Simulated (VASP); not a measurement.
# CuCl2 (I4/mmm) in VASP: notebook, part 2 of 2

VASP 6.6.1. The steps go on from the part before.

## 4. Optical spectrum, optB86b-vdW (volume scaled by 1.15)

File INCAR:

```
SYSTEM = CuCl2
PREC     = Accurate       ! precision mode
ENCUT    = 250            ! plane-wave cutoff, eV
EDIFF    = 1E-6           ! SCF threshold, eV
ISMEAR   = 0              ! smearing method
SIGMA    = 0.05           ! smearing width, eV
LREAL    = .FALSE.        ! projectors in reciprocal space
LASPH    = .TRUE.         ! aspherical terms in the spheres
NELM     = 80             ! most SCF steps
ALGO     = Fast           ! electronic algorithm
ISIF     = 2              ! what is computed and relaxed
LWAVE    = .FALSE.        ! write WAVECAR
LCHARG   = .FALSE.        ! write CHGCAR
GGA      = MK             ! functional
LUSE_VDW = .TRUE.       
AGGAC    = 0.0          
PARAM1   = 0.1234       
PARAM2   = 1.0          
LOPTICS  = .TRUE.         ! frequency-dependent dielectric function
NBANDS   = 44             ! bands
NEDOS    = 1000           ! points of the DOS
CSHIFT   = 0.05
```

File KPOINTS:

```
regular mesh
0
G
  8 8 8
  0 0 0
```

File POSCAR:

```
CuCl2
1.0
   -2.3623922182      2.3623922182      7.1870487089
    2.3623922182     -2.3623922182      7.1870487089
    2.3623922182      2.3623922182     -7.1870487089
Cu Cl
1 2
Direct
    0.0000000000      0.0000000000      0.0000000000
    0.0000000000      0.5000000000      0.5000000000
    0.5000000000      0.0000000000      0.5000000000
```

Potentials or basis: VASP PAW PBE potentials, release 64 (Cu, Cl_h).

The run is started by

```
$ cat potpaw_PBE.64/Cu/POTCAR potpaw_PBE.64/Cl_h/POTCAR > POTCAR
$ mpirun -np 1 vasp_std > vasp.out
```

OUTCAR:

```text
SYSTEM = CuCl2
   PREC = Accurate
   ENCUT = 250
   EDIFF = 1E-6
   ISMEAR = 0
   LREAL = .FALSE.
   LASPH = .TRUE.
   NELM = 80
   ISIF = 2
   GGA = MK

 ion  position               nearest neighbor table
   1  0.000  0.000  0.000-   2 2.36   3 2.36   2 2.36   3 2.36
   2  0.000  0.500  0.500-   1 2.36   1 2.36
   3  0.500  0.000  0.500-   1 2.36   1 2.36

  LATTYP: Found a body centered tetragonal cell.
 ALAT       =     4.7247844364
 C/A-ratio  =     3.0422758141

  Lattice vectors:

 A1 = (  -2.3623922182,   2.3623922182,   7.1870487089)
 A2 = (   2.3623922182,  -2.3623922182,   7.1870487089)
 A3 = (   2.3623922182,   2.3623922182,  -7.1870487089)

Analysis of symmetry for initial positions (statically):
=====================================================================
 Subroutine PRICEL returns:
 Original cell was already a primitive cell.

 Routine SETGRP: Setting up the symmetry group for a
 body centered tetragonal supercell.

 Subroutine GETGRP returns: Found 16 space group operations
 (whereof 16 operations were pure point group operations)
 out of a pool of 16 trial point group operations.

The static configuration has the point symmetry D_4h.
[... 849 lines left out ...]
      2.36239      0.00000      0.00000         0.000000     -0.000000     -0.000000
      0.00000      2.36239      0.00000        -0.000000      0.000000      0.000000
 -----------------------------------------------------------------------------------
    total drift:                               -0.000000     -0.000000      0.000000

  FREE ENERGIE OF THE ION-ELECTRON SYSTEM (eV)
  ---------------------------------------------------
  free  energy   TOTEN  =        -1.4020764162 eV

  energy  without entropy=       -1.3991217228  energy(sigma->0) =       -1.40059907

Total vdW correction in eV:      5.8393798

 electrical conductivity sigma (Mega S m-1) (frequency dependency in vasprun.xml)
  --------------------------------------------------------------------------------------
       0.018       0.000       0.000
       0.000       0.018       0.000
       0.000       0.000       0.000

  frequency dependent IMAGINARY DIELECTRIC FUNCTION (independent particle, no local field effects) density-density
     E(ev)      X         Y         Z        XY        YZ        ZX
  --------------------------------------------------------------------------------------------------------------
     0.00000     0.00000     0.00000     0.00000     0.00000     0.00000     0.00000
     0.43290     0.95231     0.95231     0.00086     0.00000     0.00000    -0.00000
     0.86579    10.02604    10.02604     0.00825     0.00000    -0.00000    -0.00000
     1.29869     1.16890     1.16890     0.00481     0.00000     0.00000    -0.00000
     1.73159     0.15840     0.15840     0.00231     0.00000     0.00000    -0.00000
     2.16448     0.09973     0.09973     0.00325     0.00000     0.00000    -0.00000
[... 92 lines left out ...]
    42.42383     0.00018     0.00018     0.00020    -0.00000    -0.00000     0.00000
    42.85673     0.00017     0.00017     0.00019    -0.00000    -0.00000     0.00000

  frequency dependent      REAL DIELECTRIC FUNCTION (independent particle, no local field effects) density-density
     E(ev)        X           Y           Z          XY          YZ          ZX
  --------------------------------------------------------------------------------------------------------------
     0.00000     5.42441     5.42441     1.77948    -0.00000    -0.00000    -0.00000
     0.43290     5.34222     5.34222     1.78182    -0.00000    -0.00000    -0.00000
     0.86579     2.28125     2.28125     1.78091     0.00000    -0.00000    -0.00000
     1.29869     0.19737     0.19737     1.78880     0.00000    -0.00000    -0.00000
     1.73159     0.94452     0.94452     1.79968    -0.00000    -0.00000    -0.00000
     2.16448     1.59358     1.59358     1.81728    -0.00000    -0.00000    -0.00000
[... 92 lines left out ...]
    42.42383     0.93322     0.93322     0.92711    -0.00000     0.00000     0.00000
    42.85673     0.93473     0.93473     0.92879    -0.00000     0.00000     0.00000

  frequency dependent IMAGINARY DIELECTRIC FUNCTION (independent particle, no local field effects) current-current
     E(ev)      X         Y         Z        XY        YZ        ZX
  --------------------------------------------------------------------------------------------------------------
     0.00000    10.39329    10.39329     1.80097     0.00000     0.00000     0.00000
     0.43290     1.91794     1.91794     0.18148     0.00000     0.00000     0.00000
     0.86579    10.12382    10.12382     0.09830     0.00000     0.00000     0.00000
     1.29869     1.09625     1.09625     0.06557     0.00000     0.00000     0.00000
     1.73159     0.15415     0.15415     0.04849     0.00000     0.00000     0.00000
     2.16448     0.12691     0.12691     0.04102     0.00000     0.00000     0.00000
[... 92 lines left out ...]
    42.42383     0.00002     0.00002     0.00003    -0.00000    -0.00000     0.00000
    42.85673     0.00002     0.00002     0.00002    -0.00000    -0.00000     0.00000

  frequency dependent      REAL DIELECTRIC FUNCTION (independent particle, no local field effects) current-current
     E(ev)        X           Y           Z          XY          YZ          ZX
  --------------------------------------------------------------------------------------------------------------
     0.00000     5.37701     5.37701     1.77938     0.00000    -0.00000     0.00000
     0.43290     5.17737     5.17737     1.78171     0.00000    -0.00000     0.00000
     0.86579     0.89580     0.89580     1.77983     0.00000    -0.00000     0.00000
     1.29869     0.12395     0.12395     1.78848     0.00000    -0.00000     0.00000
     1.73159     0.94198     0.94198     1.79960    -0.00000    -0.00000     0.00000
     2.16448     1.59074     1.59074     1.81720    -0.00000    -0.00000     0.00000
[... 92 lines left out ...]
    42.42383     0.93322     0.93322     0.92711    -0.00000     0.00000    -0.00000
    42.85673     0.93473     0.93473     0.92880    -0.00000     0.00000    -0.00000
```

OSZICAR:

```text
N       E                     dE             d eps       ncg     rms          rms(c)
DAV:   1     0.140668109862E+03    0.14067E+03   -0.55773E+03  5216   0.261E+02
DAV:   2     0.889191192241E+01   -0.13178E+03   -0.11757E+03  5864   0.976E+01
DAV:   3    -0.336735830207E+01   -0.12259E+02   -0.11982E+02  6492   0.334E+01
DAV:   4    -0.368316867022E+01   -0.31581E+00   -0.31519E+00  6296   0.655E+00
DAV:   5    -0.369167221348E+01   -0.85035E-02   -0.85011E-02  6672   0.994E-01    0.153E+01
RMM:   6    -0.341223657049E+01    0.27944E+00   -0.12902E+01  6707   0.177E+01    0.116E+01
RMM:   7    -0.143408240353E+01    0.19782E+01   -0.37950E+00  6331   0.100E+01    0.611E+00
RMM:   8    -0.155897300283E+01   -0.12489E+00   -0.16011E-01  6882   0.113E+00    0.270E+00
RMM:   9    -0.139036758900E+01    0.16861E+00   -0.10085E-01  5910   0.169E+00    0.521E-01
RMM:  10    -0.140006336362E+01   -0.96958E-02   -0.94974E-03  5995   0.387E-01    0.469E-01
RMM:  11    -0.140119893827E+01   -0.11356E-02   -0.82342E-03  6399   0.447E-01    0.215E-01
RMM:  12    -0.140217951974E+01   -0.98058E-03   -0.16154E-03  6475   0.233E-01    0.114E-01
RMM:  13    -0.140219333861E+01   -0.13819E-04   -0.65750E-04  7116   0.111E-01    0.116E-01
RMM:  14    -0.140202336294E+01    0.16998E-03   -0.17314E-04  6082   0.726E-02    0.199E-02
RMM:  15    -0.140207507368E+01   -0.51711E-04   -0.42224E-05  6091   0.233E-02    0.202E-02
RMM:  16    -0.140207828147E+01   -0.32078E-05   -0.56568E-06  6448   0.911E-03    0.157E-02
RMM:  17    -0.140207599225E+01    0.22892E-05   -0.26498E-06  6157   0.596E-03    0.410E-03
RMM:  18    -0.140207641623E+01   -0.42398E-06   -0.64398E-07  6366   0.300E-03
   1 F= -.14020764E+01 E0= -.14005991E+01  d E =-.295469E-02
 imaginary and real dielectric function
```

Wall time 8.9 min (1 thread of Intel Xeon Platinum 8259CL at 2.50GHz (Skylake/Cascade Lake), shared host); peak memory 0.7 GiB.

The run converged, but a check on its numbers failed (symmetry, net force, bounds or a known fault of this set-up), so they aren't taken as properties of the crystal.

Caveat: the cutoff lies under the usual one of these potentials, so the numbers hold a large basis-set error; spectra need much finer meshes, so this one isn't converged; independent-particle spectra lack excitons; the intraband (Drude) part of a metal's response may be missing; an odd number of electrons without spin polarisation forces a metal; a magnetic or distorted state may lie lower; the run has no spin polarisation.
